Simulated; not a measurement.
# PdPt (R-3m): a series of runs

The runs below take PdPt through single point, equation of state, with LDA.

Everything below comes from runs of the program. Logs are shortened: lines on timing, memory, paths and dates and some standing lists are left out, and cuts for length are marked.

### 1 The structure

Symmetry: R-3m, No. 166, trigonal system. Conventional cell: a = 2.767 Å, b = 2.767 Å, c = 13.681 Å, α = 90.00°, β = 90.00°, γ = 120.00°. Pt (site symmetry -3m) has 6 Pt at 2.77 Å and 6 Pd at 2.78 Å as nearest neighbours. Pd (site symmetry -3m) is surrounded by 6 Pd at 2.77 Å and 6 Pt at 2.78 Å.

The cell comes from a database or a generator and needn't be the stable form of this composition.

### 2 Single point, LDA, 14.21 Å³/atom (volume scaled by 0.94)

The input, input.yaml:

```yaml
crystal:
  lattice:
    - [1.3551606941, 0.7824023916, 4.4672720346]
    - [-1.3551606941, 0.7824023916, 4.4672720346]
    - [0.0, -1.5648047831, 4.4672720346]
  atoms:
    - { symbol: Pt, position: [0.5, 0.5, 0.5] }
    - { symbol: Pd, position: [0.0, 0.0, 0.0] }
hamiltonian:
  xc: lda
  pseudopotentials: { kind: paw }
kpoints:
  mp_grid: { grid: [11, 11, 11] }
scf:
  occupations: { method: fermi_dirac, width: 0.05 }
output:
  forces: true
  stress: true
  eigenvalues: true
  write_density: true
  write_potential: true
  elf: true
  volumetric_format: npy
```

Potentials or basis: built-in PAW.

The run is started by

```console
$ dft run input.yaml --threads 2 --pin off --max-ram 5632MiB --backend cpu --events-out ev --progress --plain --runs-dir out
```

The program printed:

```text
Warning: RAYON_NUM_THREADS=2 ignored (pool sized by the plan → 2); use --threads N
basis.fft_grid_basis auto: the FFT boxes are laid along the combinations [[1, -1, 0], [0, 1, 0], [0, -1, 1]] of the cell's own vectors, 2.710, 4.733 and 2.710 Å long. The dense box has 20×32×20 points. Along the cell's own vectors, as sized, it would have 32×32×32, 2.56 times as many. Of the 12 symmetry operations that the crystal satisfies within crystal.symmetry.tolerance (time reversal apart; of a slab, those that keep its plane) the dense box along the cell's own vectors carries 12, and the one as laid loses 8 of those. basis.fft_grid_basis: typed keeps the cell's own vectors: state it where this run's energies or levels are differenced outside the engine with another run's, or held beside a run that keeps those vectors. Those combinations have planes normal to reciprocal vector 3, as the cell's own vectors have. Each planar average written beside output.write_density, output.write_potential has a row for each plane of the box: 20. The volumetric files lie along those combinations, not along the cell's own vectors: a cube or XSF file states them, and fields.json those of NumPy files.
Engine: dft, x86_64-unknown-linux-gnu
Pseudopotentials: kind: paw
Pseudopotential: Pt, paw, valence charge 18, recommended cutoff 420 eV (normal), Pt.paw
Pseudopotential: Pd, paw, valence charge 18, recommended cutoff 420 eV (normal), Pd.paw
Functional definition: SPW92
  exchange = slater_x
  correlation = pw_c
Crystal: 2 atoms, lattice volume = 28.419 Å³
Basis set: ecut = 420 eV, 555 PW (Γ), FFT grids on a1−a2, a2, −a2+a3
Bands: 22, of which v1, the nominal top of the filled ones, is band 18 counted from 1 (17 counted from 0)
Symmetry: 12 space group operations
Space group: R-3m (ITA 166), of the structure as read, at distance tolerance 3.1e-5 Å
k-points: 146 of 1331
Non-local potential: Pt, projectors of the file, l = 0: 3, l = 1: 2, l = 2: 2, l = 3: 1
Non-local potential: Pd, projectors of the file, l = 0: 2, l = 1: 2, l = 2: 2, l = 3: 1
PAW form: soft (Blöchl's): semilocal exchange-correlation on the pseudo side does not see the compensation charge
PAW frozen core: Pt, regenerated for the run's functional, and the local potential with it (the file was generated under x = pbe(κ = 0.804, μ = 0.2195149727645171), c = pbe(β = 0.06672455060314922))
PAW frozen core: Pd, regenerated for the run's functional, and the local potential with it (the file was generated under x = pbe(κ = 0.804, μ = 0.2195149727645171), c = pbe(β = 0.06672455060314922))
PAW one-centre angular grid: Pt, 590 points (default); XC on 64 Gauss nodes
PAW one-centre angular grid: Pd, 590 points (default); XC on 64 Gauss nodes
Initial density: superposition of atomic densities (neutral atoms: chi_scale 0, normalization atom), corrected by the library's trained network
Initial wavefunctions: pseudopotential atomic-orbital guess
Functional: x = slater, c = lda
SCF iter   1: F=—  HF=-19089.673226 eV  |F-HF|=—  |Δ(HF+E_count)|=         —  Δρ=1.60e-2  dr2=7.86e-2  ethr=1.77e-3  ⟨swp⟩=5.8  Hψ=13450  notcnv=0
preconditioner: auto → Kerker (q_TF=auto, 2.838 Å⁻¹)  [metal: Δε(μ)=0.010 eV  Ē_g=9.965 eV  σ=0.050 eV  W_gap=0.05  n_scr=16 (ndim 8)  ℏωp=31.2 eV  f_vac=0.000  D(μ)=4.28/eV (n_scr^D=60)]
SCF iter   2: F=—  HF=-19089.664232 eV  |F-HF|=—  |Δ(HF+E_count)|=   8.99e-3  Δρ=6.31e-3  dr2=1.18e-2  ethr=2.18e-4  ⟨swp⟩=2.0  Hψ=4810  notcnv=0
SCF iter   3: F=—  HF=-19089.662324 eV  |F-HF|=—  |Δ(HF+E_count)|=   1.91e-3  Δρ=1.14e-3  dr2=3.49e-4  ethr=3.27e-5  ⟨swp⟩=1.8  Hψ=4087  notcnv=0
SCF iter   4: F=—  HF=-19089.662262 eV  |F-HF|=—  |Δ(HF+E_count)|=   6.26e-5  Δρ=1.96e-4  dr2=1.70e-5  ethr=9.70e-7  ⟨swp⟩=1.0  Hψ=3250  notcnv=0
SCF iter   5: F=—  HF=-19089.662260 eV  |F-HF|=—  |Δ(HF+E_count)|=   2.24e-6  Δρ=5.51e-5  dr2=1.52e-6  ethr=4.71e-8  ⟨swp⟩=1.3  Hψ=3277  notcnv=0
SCF iter   6: F=—  HF=-19089.662259 eV  |F-HF|=—  |Δ(HF+E_count)|=   2.22e-7  Δρ=1.67e-5  dr2=1.62e-7  ethr=4.23e-9  ⟨swp⟩=1.5  Hψ=3616  notcnv=0
SCF iter   7: F=-19089.662259 eV  HF=-19089.662259 eV  |F-HF|=2.51e-9  |Δ(HF+E_count)|=   1.84e-8  Δρ=3.38e-6  dr2=4.14e-9  ethr=2.78e-10  ⟨swp⟩=7.0  Hψ=17030  notcnv=0
SCF 1 converged in 7 iterations: F = -19089.662259 eV  dr2 = 4.14e-9
SCF converged after 7 iterations
Free energy (F): -19089.662259 eV
Harris-Foulkes:  -19089.662259 eV  (|F-HF|=2.51e-9)
Internal energy: -19089.629643 eV  (E = F + TS)
E sigma→0 (E₀):  -19089.645951 eV
Entropy (-TS):   -0.032616 eV (-16.308 meV/atom)
Fermi energy:    22.644553 eV
--- Per-component energies (eV) ---
  E_band       = -233.741800
  E_kinetic    = 1154.438955
  E_local      = -3087.839589  (includes V_loc(G=0)·N_el)
  E_nonlocal   = 429.507808
  E_hartree    = 1206.529561
  E_xc         = -429.615447
  E_vxc        = -516.090708  (∫ρ·V_xc dr)
  E_paw        = -12800.446803  (= ΣΔE_a)
  E_vpaw       = -626.816349  (= ΣTr[D̂ρ^β])
  E_aug_tail   = 0.000357  (compensation charges beyond the density's cutoff)
  E_ewald      = -5563.349090
  E_core_change = 1.144603  (= ΣΔE_core)
  E_smearing   = -0.032616  (= −TS)
  E_closure    = 0.000000  (closes the sum)
  Σ components = -19089.662259   (vs F -19089.662259, Δ=0.00e0)
--- Forces (eV/Å), atoms counted from 1 ---
  atom   1  Pt     0.00000000     0.00000000     0.00000000
  atom   2  Pd     0.00000000     0.00000000     0.00000000
  max |Σ_I F_I| component: 1.35e-28 eV/Å
--- Stress (GPa, compression-positive) ---
        4.919780       0.000000      -0.000000
       -0.000000       4.919780      -0.000000
        0.000000      -0.000000       2.276990
  P = ⅓ Tr σ = 4.0389 GPa (40.389 kbar)
--- Band table (eV; the first three rows and the last of 146) ---
  k-point 0: bands = ["-75.9959", "-61.5774", "-30.0878", "-29.9155", "-29.9155", "-27.4127", "-27.1384", "-27.1384", "13.1263", "16.0377", "18.7976", "18.7976", "19.0630", "19.3411", "19.3411", "21.1518", "21.1518", "22.6623", "22.6874", "22.6874", "29.5201", "37.6636"]
  k-point 1: bands = ["-75.9934", "-61.5738", "-30.0812", "-29.9530", "-29.9246", "-27.4109", "-27.1688", "-27.1458", "13.4470", "16.2739", "18.6110", "19.0103", "19.1206", "19.2348", "19.4830", "20.9835", "21.0844", "21.1894", "22.5875", "24.5151", "29.5267", "38.1425"]
  k-point 2: bands = ["-75.9869", "-61.5642", "-30.0635", "-30.0529", "-29.9490", "-27.4061", "-27.2499", "-27.1656", "14.3320", "16.8739", "18.2100", "18.6935", "19.5234", "19.5437", "19.8745", "19.8961", "20.6450", "21.3570", "22.3280", "26.3004", "29.7976", "38.0021"]
  k-point 145: bands = ["-75.9934", "-61.5739", "-30.0610", "-29.9533", "-29.9243", "-27.4369", "-27.1686", "-27.1463", "14.5378", "16.6895", "18.3716", "18.5753", "19.1905", "19.3424", "19.7149", "19.9372", "20.9040", "21.0973", "21.7381", "22.0836", "36.4535", "37.3994"]
```

It took 1.5 s on 2 threads of Intel Xeon 6975P-C (Granite Rapids), shared host; peak memory 0.42 GiB.

What came out:

```yaml
Free_energy: -19089.6623 eV
Pressure: 4.0 GPa
Band_gap_on_the_k_mesh: none (metal or under the smearing width)
```

Caveat: the PAW data sets come from PBE, with cores solved anew for the run's functional, which leaves a small shift of forces and pressure.

### 3 Single point, LDA, 14.51 Å³/atom (volume scaled by 0.96)

The input, input.yaml:

```yaml
crystal:
  lattice:
    - [1.3647043937, 0.7879124491, 4.4987327334]
    - [-1.3647043937, 0.7879124491, 4.4987327334]
    - [0.0, -1.5758248982, 4.4987327334]
  atoms:
    - { symbol: Pt, position: [0.5, 0.5, 0.5] }
    - { symbol: Pd, position: [0.0, 0.0, 0.0] }
hamiltonian:
  xc: lda
  pseudopotentials: { kind: paw }
kpoints:
  mp_grid: { grid: [11, 11, 11] }
scf:
  occupations: { method: fermi_dirac, width: 0.05 }
output:
  forces: true
  stress: true
  eigenvalues: true
```

Potentials or basis: built-in PAW.

The run is started by

```console
$ dft run input.yaml --threads 2 --pin off --max-ram 5632MiB --backend cpu --events-out ev --progress --plain --runs-dir out
```

It took 1.1 s on 2 threads of Intel Xeon 6975P-C (Granite Rapids), shared host; peak memory 0.42 GiB.

Results (log left out):

```yaml
Free_energy: -19089.6663 eV
Pressure: -1.8 GPa
Band_gap_on_the_k_mesh: none (metal or under the smearing width)
```

Caveat: the PAW data sets come from PBE, with cores solved anew for the run's functional, which leaves a small shift of forces and pressure.

### 4 Single point, LDA, 14.81 Å³/atom (volume scaled by 0.98)

input.yaml: that of step 3 with these lines changed.

```diff
@@ -2,5 +2,5 @@
   lattice:
-    - [1.3647043937, 0.7879124491, 4.4987327334]
-    - [-1.3647043937, 0.7879124491, 4.4987327334]
-    - [0.0, -1.5758248982, 4.4987327334]
+    - [1.3741164456, 0.7933464998, 4.5297594568]
+    - [-1.3741164456, 0.7933464998, 4.5297594568]
+    - [0.0, -1.5866929995, 4.5297594568]
   atoms:
```

The run is started by

```console
$ dft run input.yaml --threads 2 --pin off --max-ram 5632MiB --backend cpu --events-out ev --progress --plain --runs-dir out
```

It took 1.1 s on 2 threads of Intel Xeon 6975P-C (Granite Rapids), shared host; peak memory 0.42 GiB.

Results (log left out):

```
Free energy            : -19089.6499 eV
Pressure               : -6.8 GPa
Band gap on the k mesh : none (metal or under the smearing width)
```

Caveat: the PAW data sets come from PBE, with cores solved anew for the run's functional, which leaves a small shift of forces and pressure.

### 5 Single point, LDA, 15.12 Å³/atom

input.yaml: that of step 4 with these lines changed.

```diff
@@ -2,5 +2,5 @@
   lattice:
-    - [1.3741164456, 0.7933464998, 4.5297594568]
-    - [-1.3741164456, 0.7933464998, 4.5297594568]
-    - [0.0, -1.5866929995, 4.5297594568]
+    - [1.3834012978, 0.7987071117, 4.5603668681]
+    - [-1.3834012978, 0.7987071117, 4.5603668681]
+    - [0.0, -1.5974142234, 4.5603668681]
   atoms:
```

The run is started by

```console
$ dft run input.yaml --threads 2 --pin off --max-ram 5632MiB --backend cpu --events-out ev --progress --plain --runs-dir out
```

Wall time 1.1 s (2 threads of Intel Xeon 6975P-C (Granite Rapids), shared host); peak memory 0.43 GiB.

The run converged. Its results:

```
Free energy            : -19089.6156 eV
Pressure               : -11.3 GPa
Band gap on the k mesh : none (metal or under the smearing width)
```

Caveat: the PAW data sets come from PBE, with cores solved anew for the run's functional, which leaves a small shift of forces and pressure.

### 6 Single point, LDA, 15.42 Å³/atom (volume scaled by 1.02)

input.yaml: that of step 5 with these lines changed.

```diff
@@ -2,5 +2,5 @@
   lattice:
-    - [1.3834012978, 0.7987071117, 4.5603668681]
-    - [-1.3834012978, 0.7987071117, 4.5603668681]
-    - [0.0, -1.5974142234, 4.5603668681]
+    - [1.3925631628, 0.8039967169, 4.5905688534]
+    - [-1.3925631628, 0.8039967169, 4.5905688534]
+    - [0.0, -1.6079934338, 4.5905688534]
   atoms:
```

Potentials or basis: built-in PAW.

The run is started by

```console
$ dft run input.yaml --threads 2 --pin off --max-ram 5632MiB --backend cpu --events-out ev --progress --plain --runs-dir out
```

Run time: 1.1 s. Hardware: 2 threads of Intel Xeon 6975P-C (Granite Rapids), shared host; peak memory 0.42 GiB.

Results (log left out):

* Free energy: -19089.5657 eV
* Pressure: -15.1 GPa
* Band gap on the k mesh: none (metal or under the smearing width)

Caveat: the PAW data sets come from PBE, with cores solved anew for the run's functional, which leaves a small shift of forces and pressure.

### 7 Single point, LDA, 15.72 Å³/atom (volume scaled by 1.04)

input.yaml: that of step 6 with these lines changed.

```diff
@@ -2,5 +2,5 @@
   lattice:
-    - [1.3925631628, 0.8039967169, 4.5905688534]
-    - [-1.3925631628, 0.8039967169, 4.5905688534]
-    - [0.0, -1.6079934338, 4.5905688534]
+    - [1.4016060341, 0.8092176211, 4.6203785773]
+    - [-1.4016060341, 0.8092176211, 4.6203785773]
+    - [0.0, -1.6184352422, 4.6203785773]
   atoms:
@@ -19 +19,5 @@
   eigenvalues: true
+  write_density: true
+  write_potential: true
+  elf: true
+  volumetric_format: npy
```

The run is started by

```console
$ dft run input.yaml --threads 2 --pin off --max-ram 5632MiB --backend cpu --events-out ev --progress --plain --runs-dir out
```

It took 1.6 s on 2 threads of Intel Xeon 6975P-C (Granite Rapids), shared host; peak memory 0.44 GiB.

It converged, with:

- Free energy: -19089.5023 eV
- Pressure: -18.4 GPa
- Band gap on the k mesh: none (metal or under the smearing width)

Caveat: the PAW data sets come from PBE, with cores solved anew for the run's functional, which leaves a small shift of forces and pressure.

### 8 Single point, LDA, 16.02 Å³/atom (volume scaled by 1.06)

The input, input.yaml:

```yaml
crystal:
  lattice:
    - [1.4105337018, 0.8143720124, 4.6498085337]
    - [-1.4105337018, 0.8143720124, 4.6498085337]
    - [0.0, -1.6287440249, 4.6498085337]
  atoms:
    - { symbol: Pt, position: [0.5, 0.5, 0.5] }
    - { symbol: Pd, position: [0.0, 0.0, 0.0] }
hamiltonian:
  xc: lda
  pseudopotentials: { kind: paw }
kpoints:
  mp_grid: { grid: [11, 11, 11] }
scf:
  occupations: { method: fermi_dirac, width: 0.05 }
output:
  forces: true
  stress: true
  eigenvalues: true
```

The run is started by

```console
$ dft run input.yaml --threads 2 --pin off --max-ram 5632MiB --backend cpu --events-out ev --progress --plain --runs-dir out
```

Run time: 1.1 s. Hardware: 2 threads of Intel Xeon 6975P-C (Granite Rapids), shared host; peak memory 0.4 GiB.

Results (log left out):

```yaml
Free_energy: -19089.4271 eV
Pressure: -21.3 GPa
Band_gap_on_the_k_mesh: none (metal or under the smearing width)
```

Caveat: the PAW data sets come from PBE, with cores solved anew for the run's functional, which leaves a small shift of forces and pressure.

### 9 Equation of state, LDA

Potentials or basis: built-in PAW.

This step only gathers the single runs of the series.

Results:

* Equilibrium volume: 14.42 Å³/atom
* Bulk modulus at fixed shape and positions: 270 GPa
* Pressure derivative of the bulk modulus: 5.5

Energy against volume, from the lowest point:
```csv
volume (Å³/atom),energy (meV/atom)
14.210,2.03
14.512,0.00
14.814,8.21
15.117,25.36
15.419,50.31
15.721,82.02
16.024,119.59
```

Caveat: the cell was scaled at fixed shape and fractional positions, which overstates the stiffness of a crystal with free parameters, most of all of layers and chains.
